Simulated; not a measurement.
Runs of the program on Zn. Symmetry: Fm-3m, No. 225, cubic system. Conventional cell: a = 3.930 Å, b = 3.930 Å, c = 3.930 Å, α = 90.00°, β = 90.00°, γ = 90.00°. Around Zn (site symmetry m-3m) lie 12 Zn at 2.78 Å. This isn't the form of Zn at room conditions, which is hcp.

```csv
task,level,cell,k mesh,cutoff (eV),points for each segment of the path,mesh quality,gap on the mesh (eV),pressure (GPa),relaxed volume (Å³/atom)
relaxation of cell and atoms,PBEsol+D4,relaxed,12 × 12 × 12,420,-,not flagged,none,0.0,(b)
relaxation of cell and atoms,PBEsol+D3(BJ),relaxed,12 × 12 × 12,420,-,not flagged,none,0.0,13.41
single point,PBEsol0,as given,6 × 6 × 6,420,-,coarse,none,(a),-
single point,PBE0,as given,6 × 6 × 6,420,-,coarse,none,-0.9,-
relaxation of cell and atoms,PBE0,relaxed,6 × 6 × 6,420,-,coarse,none,0.0,14.99
relaxation of cell and atoms,BLYP,relaxed,12 × 12 × 12,420,-,not flagged,none,0.0,16.90
relaxation of cell and atoms,revPBE,relaxed,12 × 12 × 12,420,-,not flagged,none,0.0,15.65
relaxation of cell and atoms,RPBE+D3(BJ),relaxed,12 × 12 × 12,420,-,not flagged,none,0.0,12.03
band structure,BLYP,as given,12 × 12 × 12,420,14,not flagged,none,6.0,-
band structure,r2SCAN,as given,12 × 12 × 12,500,14,not flagged,none,-4.6,-
```

Alike in all rows: potentials or basis built-in PAW; no spin polarisation; smearing fermi-dirac 0.05 eV.

Problem. Fill in the values left out.

Solution. (a) -4.4; (b) 13.77.

Caveats: some runs use coarse meshes; the PAW data sets come from PBE, with cores solved anew for the run's functional, which leaves a small shift of forces and pressure; the plane-wave basis is chosen anew once the cell has moved, so the energies of steps on either side of that aren't comparable (some runs); pairwise dispersion overbinds metals, which lowers pressure and volume (some runs); the thresholds are loose for stress (some runs); the volume moved by over 15 % (some runs).

A gap of «none» marks a metal or a gap under the smearing width.

Runs at the PBE level aren't shown here.

Timing: 10 timed runs behind this took 1.1 to 20 s of wall time each (median 4.2 s), on 2 threads of Arm Neoverse V1. For example: BLYP band structure, 1.1 s; revPBE cell relaxation, 3.2 s; BLYP cell relaxation, 4 s; PBEsol+D3(BJ) cell relaxation, 4.4 s; PBE0 single point, 6.2 s; PBE0 cell relaxation, 20 s. Launch command: `dft run input.yaml --threads 2 --pin off --max-ram 5632MiB --backend cpu --events-out ev --progress --plain --runs-dir out`. Each time covers all that its run computed. The hosts were shared, so the times are rough. The program was a development build.
